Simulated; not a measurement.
SiS₂ (started from an entry of an open crystallographic database), relaxed with r2SCAN: space group I-42d (No. 122), tetragonal; conventional cell a = 5.557 Å, c = 8.691 Å, 22.36 Å³ an atom. Si has 4 S at 2.14 Å; S has 2 Si at 2.14 Å. The primitive cell holds 6 atoms in 134.19 Å³. Calculated for a static, non-magnetic cell.

Computed values: HSE06 (4×4×4) gives a least gap of 4.20 eV and a least direct gap of 4.33 eV. PBEsol's static dielectric constant, on its own cell and averaged over directions, is 7.9.

**What is the density?** The cell holds 2 Si, 4 S: M = 2×28.085 + 4×32.060 = 184.41 u in V = 134.19 Å³. ρ = 1.66054 × M/V = 1.66054 × 184.41/134.19 = 2.282 g/cm³, for the static r2SCAN lattice.

**At what wavelength does absorption set in by HSE06, excitons left aside?** λ = 1239.84 eV nm/E: 295 nm for the least gap, where it needs phonons and is weak, and 286 nm for direct transitions. That lies in the ultraviolet, so by this gap the crystal is transparent to visible light.

**As a gate dielectric 5 nm thick, what equivalent oxide thickness and capacitance would it have, with 3.9 for amorphous SiO₂?** EOT = t × 3.9/κ = 5 × 3.9/7.9 = 2.47 nm; C/A = ε₀κ/t = 8.854 × 7.9/5 = 14.0 fF/µm². This takes the ideal crystal's mean κ, without interface layers; the tensor is anisotropic (7.6, 7.6, 8.6), so an oriented film differs.

The meshes of the hybrids are coarse, so their gaps aren't converged to the digits shown.

Cost: 7 timed runs behind this took 5.6 s to 2.7 min of wall time each (median 23 s), on 2 threads of AMD EPYC 7R13 (Zen 3), plus one NVIDIA H100 GPU for one of the runs. Of these: PBE band structure (6 atoms), 9.7 s on 2 threads; PBEsol phonon run, 2.7 min on 2 threads. The times give a sense of scale, and aren't a controlled comparison. The hosts were shared with other jobs. The program was a development build.
